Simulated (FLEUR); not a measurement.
# YSb (Fm-3m) in FLEUR: a series of runs

One crystal, YSb, is run at these levels: PBEsol; tasks: equation of state.

All numbers are computed with FLEUR MaX-R8.1 (later development tree); they aren't measurements. Logs are shortened: lines on timing, memory, paths and dates and some standing lists are left out, and cuts for length are marked.

### 1 The structure

Symmetry: Fm-3m, No. 225, cubic system. Conventional cell: a = 6.190 Å, b = 6.190 Å, c = 6.190 Å, α = 90.00°, β = 90.00°, γ = 90.00°. Sb (site symmetry m-3m) has 6 Y at 3.10 Å as nearest neighbours. Y (site symmetry m-3m) has 6 Sb at 3.10 Å as nearest neighbours.

### 2 Equation of state, PBEsol, 27.87 Å³/atom (volume scaled by 0.94)

inp.xml reads:

```xml
<?xml version="1.0" encoding="UTF-8" standalone="no"?>
<fleurInput fleurInputVersion="0.39">
   <comment>
      YSb                                                                                                 
   </comment>
   <calculationSetup>
      <cutoffs Kmax="4.1" Gmax="12.7" GmaxXC="12.7" numbands="0"/>
      <scfLoop itmax="60" minDistance="0.00001" maxIterBroyd="15" imix="Anderson" alpha="0.05" precondParam="0.0" spinf="2.0" sdNocoIR="T"/>
      <coreElectrons ctail="T" frcor="F" kcrel="0" coretail_lmax="0"/>
      <xcFunctional name="PBEs" relativisticCorrections="F"/>
      <magnetism jspins="1"/>
      <soc l_soc="F" theta="0.0" phi="0.0" spav="F"/>
      <expertModes spex="0" secvar="F"/>
      <geometryOptimization l_f="F" forcealpha="1.0" forcemix="BFGS" epsdisp="0.0005" epsforce="0.0002"/>
      <ldaU l_linMix="F" mixParam="0.05" spinf="1.0"/>
   </calculationSetup>
   <cell>
      <bzIntegration valenceElectrons="32.0" mode="hist" fermiSmearingEnergy="0.00183747">
         <kPointListSelection listName="default-1"/>
         <!-- k-points included here -->
         <xi:include xmlns:xi="http://www.w3.org/2001/XInclude" href="kpts.xml"> </xi:include>
      </bzIntegration>
      <!-- symmetry operations included here -->
      <xi:include xmlns:xi="http://www.w3.org/2001/XInclude" href="sym.xml"> </xi:include>
      <bulkLattice scale="0.9795861087">
         <bravaisMatrix>
            <row-1>    0.0000000000000000     5.8487023556370001     5.8487023556370001</row-1>
            <row-2>    5.8487023556370001     0.0000000000000000     5.8487023556370001</row-2>
            <row-3>    5.8487023556370001     5.8487023556370001     0.0000000000000000</row-3>
         </bravaisMatrix>
      </bulkLattice>
   </cell>
   <atomSpecies>
      <species name="Antimony (Sb)" element="Sb" atomicNumber="51">
         <mtSphere radius="2.49" gridPoints="849" logIncrement="0.015"/>
         <atomicCutoffs lmax="10" lnonsphr="10"/>
         <electronConfig flipSpins="F">
            <coreConfig>(1s1/2) (2s1/2) (2p1/2) (2p3/2) (3s1/2) (3p1/2) (3p3/2) (4s1/2) (3d3/2) (3d5/2)</coreConfig>
            <valenceConfig>(4p1/2) (4p3/2) (5s1/2) (4d3/2) (4d5/2) (5p1/2) (5p3/2)</valenceConfig>
            <stateOccupation state="(5p1/2)" spinUp="0.500000" spinDown="0.500000"/>
            <stateOccupation state="(5p3/2)" spinUp="1.000000" spinDown="1.000000"/>
         </electronConfig>
         <energyParameters s="5" p="5" d="5" f="4"/>
         <lo type="SCLO" l="1" n="4" eDeriv="0"/>
         <lo type="SCLO" l="1" n="4" eDeriv="1"/>
         <lo type="SCLO" l="2" n="4" eDeriv="0"/>
         <lo type="SCLO" l="2" n="4" eDeriv="1"/>
         <lo type="SCLO" l="0" n="5" eDeriv="2"/>
         <lo type="SCLO" l="3" n="4" eDeriv="2"/>
      </species>
      <species name="Yttrium (Y)" element="Y" atomicNumber="39">
         <mtSphere radius="2.66" gridPoints="879" logIncrement="0.014"/>
         <atomicCutoffs lmax="10" lnonsphr="10"/>
         <electronConfig flipSpins="F">
            <coreConfig>(1s1/2) (2s1/2) (2p1/2) (2p3/2) (3s1/2) (3p1/2) (3p3/2) (3d3/2) (3d5/2)</coreConfig>
            <valenceConfig>(4s1/2) (4p1/2) (4p3/2) (5s1/2) (4d3/2) (4d5/2)</valenceConfig>
            <stateOccupation state="(4d3/2)" spinUp="0.200000" spinDown="0.200000"/>
            <stateOccupation state="(4d5/2)" spinUp="0.300000" spinDown="0.300000"/>
         </electronConfig>
         <energyParameters s="5" p="5" d="4" f="4"/>
         <lo type="SCLO" l="0" n="4" eDeriv="0"/>
         <lo type="SCLO" l="1" n="4" eDeriv="0"/>
         <lo type="SCLO" l="1" n="4" eDeriv="1"/>
         <lo type="SCLO" l="2" n="4" eDeriv="2"/>
         <lo type="SCLO" l="3" n="4" eDeriv="2"/>
      </species>
   </atomSpecies>
   <atomGroups>
      <atomGroup species="Antimony (Sb)">
         <relPos label="                   1">.0000000000 .0000000000 .0000000000</relPos>
         <force calculate="T" relaxXYZ="TTT"/>
      </atomGroup>
      <atomGroup species="Yttrium (Y)">
         <relPos label="                   2">1.000/2.000 1.000/2.000 1.000/2.000</relPos>
         <force calculate="T" relaxXYZ="TTT"/>
      </atomGroup>
   </atomGroups>
   <output dos="F" band="F" slice="F">
      <checks vchk="F" cdinf="F"/>
      <bandDOS minEnergy="-.5*Htr" maxEnergy="0.5*Htr" sigma="0.015" storeEVData="T"/>
      <vacuumDOS vacdos="F" integ="F" star="F" nstars="0" locx1="0.0" locy1="0.0" locx2="0.0" locy2="0.0" nstm="0" tworkf="0.0"/>
      <unfoldingBand unfoldBand="F" supercellX="1" supercellY="1" supercellZ="1"/>
      <plotting iplot="0" polar="F">
         <plot TwoD="T" vec1="  1.0  0.0  0.0" vec2="  0.0  1.0  0.0" vec3="  0.0  0.0  1.0" zero="  0.0  0.0  0.0" file="plot"/>
      </plotting>
      <chargeDensitySlicing numkpt="0" minEigenval="0.0" maxEigenval="0.0" nnne="0" pallst="F"/>
      <specialOutput eonly="F"/>
      <moessbauerParams electricFieldGradient="T" isomerShift="T" coreHyperfine="T" valenceHyperfine="T"/>
      <magneticCircularDichroism mcd="F" energyLo="-10.0" energyUp="0.0"/>
   </output>
  <!-- We include the file relax.xml here to enable relaxations (see documentation) -->
  <xi:include xmlns:xi="http://www.w3.org/2001/XInclude" href="relax.xml"> <xi:fallback/> </xi:include>
</fleurInput>
```

Potentials or basis: all-electron, FLAPW.

Run with:

```console
$ inpgen -f crystal.txt -profile fastHighL
$ # inp.xml edited to the form shown
$ fleur_MPI
```

Log:

```text
Welcome to FLEUR        (www.flapw.de)
      MaX-Release 8.1          (www.max-centre.eu)

 ========== k-point set info ==========
 Selected k-point list: default-1
 k-point list type: mesh
 8 x 8 x 8
 Number of k points: 29

 ------------Calculation Setup---------------------------
 Number of MPI-tasks      :            1
 Number of PE/node        :            1
 Number of OMP-threads    :            1
 Most efficient MPI parallelization for:
           1          29
 Additional eigenvalue parallelization possible
 Number of basis functions:          529
 Approximate size of matrices (H+S) per k-point:         0.004 GB
 --------------------------------------------------------
 Iteration:     1   Distance:       4.77370269 me/bohr^3
 Iteration:     2   Distance:       4.46287953 me/bohr^3
 Iteration:     3   Distance:       1.95460406 me/bohr^3
 Iteration:     4   Distance:       1.12139946 me/bohr^3
 Iteration:     5   Distance:       0.74705773 me/bohr^3
 Iteration:     6   Distance:       0.09782946 me/bohr^3
 Iteration:     7   Distance:       0.09163145 me/bohr^3
 Iteration:     8   Distance:       0.02721067 me/bohr^3
 Iteration:     9   Distance:       0.00504583 me/bohr^3
 Iteration:    10   Distance:       0.00545889 me/bohr^3
 Iteration:    11   Distance:       0.00027859 me/bohr^3
 Iteration:    12   Distance:       0.00015998 me/bohr^3
 Iteration:    13   Distance:       0.00005069 me/bohr^3
 Iteration:    14   Distance:       0.00000301 me/bohr^3

 ********************************************************************
 Run finished successfully
 Stop message:
   all done
 ********************************************************************
```

out.xml (last iteration):

```text
<iteration numberForCurrentRun="   14" overallNumber="   14">
         <energyParameters units="Htr">
            <atomicEP atomType="1" spin="1" branch="5s" branchLowest="-4.95" branchHighest="0.75" value="-0.0568038162"/>
            <atomicEP atomType="1" spin="1" branch="5p" branchLowest="-3.22" branchHighest="1.43" value="0.1753808114"/>
            <atomicEP atomType="1" spin="1" branch="5d" branchLowest="-0.69" branchHighest="2.64" value="0.3826039910"/>
            <atomicEP atomType="1" spin="1" branch="4f" branchLowest="-9.99" branchHighest="1.84" value="0.5330325470"/>
            <loAtomicEP atomType="1" spin="1" branch="4p" branchLowest="-27.03" branchHighest="-3.22" value="-3.2372831072"/>
            <loAtomicEP atomType="1" spin="1" branch="4p" branchLowest="-27.03" branchHighest="-3.22" value="-3.2372831072"/>
            <loAtomicEP atomType="1" spin="1" branch="4d" branchLowest="-18.43" branchHighest="-0.69" value="-0.7240247390"/>
            <loAtomicEP atomType="1" spin="1" branch="4d" branchLowest="-18.43" branchHighest="-0.69" value="-0.7240247390"/>
            <loAtomicEP atomType="1" spin="1" branch="5s" branchLowest="-4.95" branchHighest="0.75" value="-0.0568038162"/>
            <loAtomicEP atomType="1" spin="1" branch="4f" branchLowest="-9.99" branchHighest="1.84" value="0.5330336041"/>
            <atomicEP atomType="2" spin="1" branch="5s" branchLowest="-1.22" branchHighest="2.15" value="0.2277030069"/>
            <atomicEP atomType="2" spin="1" branch="5p" branchLowest="-0.42" branchHighest="2.75" value="0.3376105221"/>
            <atomicEP atomType="2" spin="1" branch="4d" branchLowest="-5.05" branchHighest="0.82" value="0.3362608744"/>
            <atomicEP atomType="2" spin="1" branch="4f" branchLowest="-9.99" branchHighest="2.07" value="0.5779398296"/>
            <loAtomicEP atomType="2" spin="1" branch="4s" branchLowest="-13.03" branchHighest="-1.22" value="-1.2626160345"/>
            <loAtomicEP atomType="2" spin="1" branch="4p" branchLowest="-10.02" branchHighest="-0.42" value="-0.5309850450"/>
            <loAtomicEP atomType="2" spin="1" branch="4p" branchLowest="-10.02" branchHighest="-0.42" value="-0.5309850450"/>
            <loAtomicEP atomType="2" spin="1" branch="4d" branchLowest="-5.05" branchHighest="0.82" value="0.3355859260"/>
            <loAtomicEP atomType="2" spin="1" branch="4f" branchLowest="-9.99" branchHighest="2.07" value="0.5779413973"/>
         </energyParameters>
         <eigenvalues>
            <eigenvaluesAt spin="1" ikpt="1" k_x="0.00000000" k_y="0.00000000" k_z="0.00000000">
                      -3.2273186554       -3.2273186554       -3.2273186554       -1.2627580933       -0.7273039987
                      -0.7273039987       -0.7258646337       -0.7258646337       -0.7258646337       -0.5280485017
                      -0.5280485017       -0.5280485017       -0.0704470507        0.3320724956        0.3320724956
                       0.3320724956        0.3401087730        0.3401087730        0.3401087730        0.3661411206
                       0.3661411206        0.4622090651        0.5396977388        0.7388437792        0.7388437792
            </eigenvaluesAt>
            <eigenvaluesAt spin="1" ikpt="2" k_x="0.00000000" k_y="0.00000000" k_z="0.12500000">
                      -3.2273190511       -3.2273187374       -3.2273187374       -1.2627196516       -0.7273575858
                      -0.7273575858       -0.7258671612       -0.7258483218       -0.7258483218       -0.5287940698
                      -0.5279792778       -0.5279792778       -0.0638359819        0.2773182737        0.2958593675
                       0.2958593675        0.3504836348        0.3504836348        0.3607393619        0.4088340098
                       0.4088340098        0.4984298921        0.5586425115        0.6736432306        0.6965970778
            </eigenvaluesAt>
            <eigenvaluesAt spin="1" ikpt="3" k_x="0.00000000" k_y="0.00000000" k_z="0.25000000">
                      -3.2273190423       -3.2273187310       -3.2273187310       -1.2626267520       -0.7274841077
                      -0.7274841077       -0.7258574351       -0.7257977516       -0.7257977516       -0.5305671952
                      -0.5278117173       -0.5278117173       -0.0457392036        0.2128047213        0.2609286608
                       0.2609286608        0.3699421096        0.3699421096        0.3704605099        0.4715492291
                       0.4715492291        0.5286062651        0.5958116318        0.6344574915        0.6344574915
[... 36 lines left out ...]
            <state n="2" l="1" j="1.5" energy="-74.1442513428" weight="2.0000000000"/>
            <state n="3" l="0" j="0.5" energy="-13.0325501881" weight="1.0000000000"/>
            <state n="3" l="1" j="0.5" energy="-10.3188256420" weight="1.0000000000"/>
            <state n="3" l="1" j="1.5" energy="-9.8781086421" weight="2.0000000000"/>
            <state n="3" l="2" j="1.5" energy="-5.0989171100" weight="2.0000000000"/>
            <state n="3" l="2" j="2.5" energy="-5.0200834326" weight="3.0000000000"/>
         </coreStates>
         <allElectronCharges>
            <spinDependentCharge spin="1" total="90.0000000" interstitial="4.1498146" mtSpheres="85.8501854"/>
            <totalCharge value="89.9999999934"/>
         </allElectronCharges>
         <moessbauerParams unitsHFF="kG" unitsIS="e/bohr^3" unitsEFG="Htr/bohr^2">
            <coreIsomerShift atomType="1" isTotal="212345.25937">
               <shell n="1" l="0" isomerShift="184705.68282"/>
               <shell n="2" l="0" isomerShift="21815.84471"/>
               <shell n="2" l="1" isomerShift="549.67564"/>
               <shell n="3" l="0" isomerShift="4273.84330"/>
               <shell n="3" l="1" isomerShift="116.57037"/>
               <shell n="4" l="0" isomerShift="883.64251"/>
               <shell n="3" l="2" isomerShift="0.00002"/>
            </coreIsomerShift>
            <coreIsomerShift atomType="2" isTotal="67868.82330">
               <shell n="1" l="0" isomerShift="60205.52226"/>
               <shell n="2" l="0" isomerShift="6453.74000"/>
               <shell n="2" l="1" isomerShift="88.50685"/>
               <shell n="3" l="0" isomerShift="1105.27118"/>
               <shell n="3" l="1" isomerShift="15.78301"/>
               <shell n="3" l="2" isomerShift="0.00000"/>
            </coreIsomerShift>
            <isomerShift atomType="1" nucleusRadius="0.0001171" averageDensity="212432.01717"/>
            <isomerShift atomType="2" nucleusRadius="0.0001054" averageDensity="68040.47411"/>
            <electricFieldGradient atomType="1" VXX="0.00000" VYY="0.00000" VZZ="0.00000" asymParam="0.00000">
            </electricFieldGradient>
            <electricFieldGradient atomType="2" VXX="0.00000" VYY="0.00000" VZZ="0.00000" asymParam="0.00000">
            </electricFieldGradient>
         </moessbauerParams>
         <totalEnergy                                    value="    -9864.6086546356" units="Htr">
            <sumOfEigenvalues                            value="    -5917.7929380174">
               <coreElectrons value="-5886.7501426285"/>
               <valenceElectrons value="-31.0427953889"/>
            </sumOfEigenvalues>
            <densityCoulombPotentialIntegral value="-15883.2157861856"/>
            <densityEffectivePotentialIntegral value="-16245.5279237117"/>
            <chargeDenXCDenIntegral value="-275.6890194806"/>
            <FockExchangeEnergyValence value="0.0000000000"/>
            <FockExchangeEnergyCore value="0.0000000000"/>
            <atomTypeDependentContributions atomType="1">
               <electronNucleiInteractionDifferentMTs value="7854.9701324731"/>
               <MadelungTerm value="-27.1567820894"/>
            </atomTypeDependentContributions>
            <atomTypeDependentContributions atomType="2">
               <electronNucleiInteractionDifferentMTs value="4073.4273091801"/>
               <MadelungTerm value="-19.4925040139"/>
            </atomTypeDependentContributions>
            <tkbTimesEntropy value="0.0001164873"/>
            <freeEnergy value="-9864.6087711229"/>
            <extrapolationTo0K value="-9864.6087128792"/>
         </totalEnergy>
         <densityConvergence units="me/bohr^3">
            <chargeDensity spin="1" distance="0.0000030141"/>
         </densityConvergence>
      </iteration>
```

Run time: 51 s. Hardware: 1 thread of Arm Neoverse V1, shared host; peak memory 0.07 GiB.

What came out:

| Item | Value |
| --- | --- |
| Free energy | -268429.6794 eV |
| Band gap on the k mesh | none (metal or under the smearing width) |
| Valence electrons inside the program's atomic spheres | Sb 18.93; Y 8.92 (radii Sb 2.49, Y 2.66 bohr) |

### 3 Equation of state, PBEsol, 28.46 Å³/atom (volume scaled by 0.96)

Changes to inp.xml since step 2:

```diff
@@ -24,3 +24,3 @@
       <xi:include xmlns:xi="http://www.w3.org/2001/XInclude" href="sym.xml"> </xi:include>
-      <bulkLattice scale="0.9795861087">
+      <bulkLattice scale="0.9864848297">
          <bravaisMatrix>
```

Potentials or basis: all-electron, FLAPW.

Run with:

```console
$ inpgen -f crystal.txt -profile fastHighL
$ # inp.xml edited to the form shown
$ fleur_MPI
```

Wall time 53 s (1 thread of Arm Neoverse V1, shared host); peak memory 0.07 GiB.

It converged, with:

```
Free energy                                           : -268429.6877 eV
Band gap on the k mesh                                : none (metal or under the smearing width)
Valence electrons inside the program's atomic spheres : Sb 18.92; Y 8.89 (radii Sb 2.49, Y 2.66 bohr)
```

### 4 Equation of state, PBEsol, 29.05 Å³/atom (volume scaled by 0.98)

Changes to inp.xml since step 3:

```diff
@@ -24,3 +24,3 @@
       <xi:include xmlns:xi="http://www.w3.org/2001/XInclude" href="sym.xml"> </xi:include>
-      <bulkLattice scale="0.9864848297">
+      <bulkLattice scale="0.9932883884">
          <bravaisMatrix>
```

Run with:

```console
$ inpgen -f crystal.txt -profile fastHighL
$ # inp.xml edited to the form shown
$ fleur_MPI
```

Wall time 55 s (1 thread of Arm Neoverse V1, shared host); peak memory 0.07 GiB.

It converged, with:

| Property | Result |
| --- | --- |
| Free energy | -268429.6856 eV |
| Band gap on the k mesh | none (metal or under the smearing width) |
| Valence electrons inside the program's atomic spheres | Sb 18.90; Y 8.87 (radii Sb 2.49, Y 2.66 bohr) |

### 5 Equation of state, PBEsol, 29.65 Å³/atom

Changes to inp.xml since step 4:

```diff
@@ -24,3 +24,3 @@
       <xi:include xmlns:xi="http://www.w3.org/2001/XInclude" href="sym.xml"> </xi:include>
-      <bulkLattice scale="0.9932883884">
+      <bulkLattice scale="1.0000000000">
          <bravaisMatrix>
```

Run with:

```console
$ inpgen -f crystal.txt -profile fastHighL
$ # inp.xml edited to the form shown
$ fleur_MPI
```

Run time: 56 s. Hardware: 1 thread of Arm Neoverse V1, shared host; peak memory 0.07 GiB.

The run converged. Its results:

| Property | Result |
| --- | --- |
| Free energy | -268429.6742 eV |
| Band gap on the k mesh | none (metal or under the smearing width) |
| Valence electrons inside the program's atomic spheres | Sb 18.89; Y 8.85 (radii Sb 2.49, Y 2.66 bohr) |

### 6 Equation of state, PBEsol, 30.24 Å³/atom (volume scaled by 1.02)

Changes to inp.xml since step 5:

```diff
@@ -24,3 +24,3 @@
       <xi:include xmlns:xi="http://www.w3.org/2001/XInclude" href="sym.xml"> </xi:include>
-      <bulkLattice scale="1.0000000000">
+      <bulkLattice scale="1.0066227096">
          <bravaisMatrix>
```

Potentials or basis: all-electron, FLAPW.

Run with:

```console
$ inpgen -f crystal.txt -profile fastHighL
$ # inp.xml edited to the form shown
$ fleur_MPI
```

It took 58 s on 1 thread of Arm Neoverse V1, shared host; peak memory 0.07 GiB.

Results (log left out):

```yaml
Free_energy: -268429.6543 eV
Band_gap_on_the_k_mesh: none (metal or under the smearing width)
Valence_electrons_inside_the_program's_atomic_spheres: Sb 18.87; Y 8.82 (radii Sb 2.49, Y 2.66 bohr)
```

### 7 Equation of state, PBEsol, 30.83 Å³/atom (volume scaled by 1.04)

Changes to inp.xml since step 6:

```diff
@@ -24,3 +24,3 @@
       <xi:include xmlns:xi="http://www.w3.org/2001/XInclude" href="sym.xml"> </xi:include>
-      <bulkLattice scale="1.0066227096">
+      <bulkLattice scale="1.0131594038">
          <bravaisMatrix>
```

Run with:

```console
$ inpgen -f crystal.txt -profile fastHighL
$ # inp.xml edited to the form shown
$ fleur_MPI
```

It took 59 s on 1 thread of Arm Neoverse V1, shared host; peak memory 0.07 GiB.

It converged, with:

| Property | Result |
| --- | --- |
| Free energy | -268429.6268 eV |
| Band gap on the k mesh | none (metal or under the smearing width) |
| Valence electrons inside the program's atomic spheres | Sb 18.86; Y 8.80 (radii Sb 2.49, Y 2.66 bohr) |

### 8 Equation of state, PBEsol, 31.43 Å³/atom (volume scaled by 1.06)

Changes to inp.xml since step 7:

```diff
@@ -24,3 +24,3 @@
       <xi:include xmlns:xi="http://www.w3.org/2001/XInclude" href="sym.xml"> </xi:include>
-      <bulkLattice scale="1.0131594038">
+      <bulkLattice scale="1.0196128224">
          <bravaisMatrix>
```

Run with:

```console
$ inpgen -f crystal.txt -profile fastHighL
$ # inp.xml edited to the form shown
$ fleur_MPI
```

Run time: 64 s. Hardware: 1 thread of Arm Neoverse V1, shared host; peak memory 0.07 GiB.

The run converged. Its results:

```
Free energy                                           : -268429.5925 eV
Band gap on the k mesh                                : none (metal or under the smearing width)
Valence electrons inside the program's atomic spheres : Sb 18.85; Y 8.78 (radii Sb 2.49, Y 2.66 bohr)
```

### 9 Equation of state, PBEsol

Potentials or basis: all-electron, FLAPW.

No new run: the results of the series are fitted here.

Results:

```
Equilibrium volume                      : 28.63 Å³/atom
Bulk modulus                            : 66 GPa
Pressure derivative of the bulk modulus : 4.1
```

Energy against volume, from the lowest point:
```
volume (Å³/atom)  energy (meV/atom)
          27.868               4.15
          28.461               0.00
          29.054               1.06
          29.647               6.78
          30.240              16.73
          30.833              30.44
          31.426              47.62
```

Spin-orbit coupling is left out, which matters for the levels of Sb.
